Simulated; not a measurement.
## NaTl: competing structures

Computed with an electronic-structure code, DFT r2SCAN, scalar-relativistic, plane waves, PAW. Settings: cutoff 500 eV, Γ-centred meshes no coarser than 0.19 Å⁻¹ for metals and 0.3 Å⁻¹ for insulators (2π included), Gaussian smearing.

All energies are static (0 K, no zero-point motion). The comparison covers the computed candidates alone. For metals, differences of a few meV/atom aren't resolved. Spin–orbit coupling is left out. No run is spin-polarised.

```csv
#,started from,space group,atoms,V (Å³/atom),ΔE (meV/atom),gap on mesh (eV)
1,database cell,Fd-3m (No. 227),4,26.2,0,0.00
2,database cell,Cmcm (No. 63),8,29.4,44,0.00
3,"nickel arsenide type, changed",P6_3/mmc (No. 194),4,28.5,77,0.00
4,CuPt (L1_1) type,R-3m (No. 166),2,28.5,78,0.00
5,zinc blende type,F-43m (No. 216),2,41.8,578,0.00
```

The lowest structure: Space group Fd-3m (No. 227), cubic, a = 7.489 Å. Na is coordinated by 4 Tl at 3.24 Å, 4 Na at 3.24 Å and 6 Tl at 3.74 Å; around Tl lie 4 Tl at 3.24 Å, 4 Na at 3.24 Å and 6 Na at 3.74 Å. Its energy against the elements is -0.16 eV/atom. Formation energies are uncorrected and refer to the lowest elemental structures computed at the same level.

Space group Fd-3m:1 (No. 227). a = 7.489 Å, b = 7.489 Å, c = 7.489 Å, α = 90.00°, β = 90.00°, γ = 90.00°
```tsv
atom	site	symmetry	x	y	z
Na	8b	-43m	0.0000	0.0000	0.5000
Tl	8a	-43m	0.5000	0.0000	0.5000
```

The second: Space group Cmcm (No. 63), orthorhombic, a = 9.500 Å, b = 7.977 Å, c = 6.213 Å. Na has 2 Tl at 3.15–3.29 Å, 6 Tl at 3.51–3.65 Å and 3 Na at 3.51–3.56 Å; around Tl on Wyckoff site a (2 atoms of the primitive cell) lie 4 Tl at 3.11–3.16 Å and 8 Na at 3.51–3.65 Å; Tl on Wyckoff site c (2 atoms of the primitive cell) is coordinated by 4 Na at 3.15–3.29 Å, 2 Tl at 3.16 Å, 4 Na at 3.57 Å and 2 Tl at 3.97 Å.

Timing: 9 of the runs behind this took 5.4 s to 6.4 min of wall time each (median 74 s), on 1 to 4 threads of Arm Neoverse V2 or Intel Xeon 6975P-C (Granite Rapids), where recorded. Some hosts were shared, so the times are rough. The program was a development build.
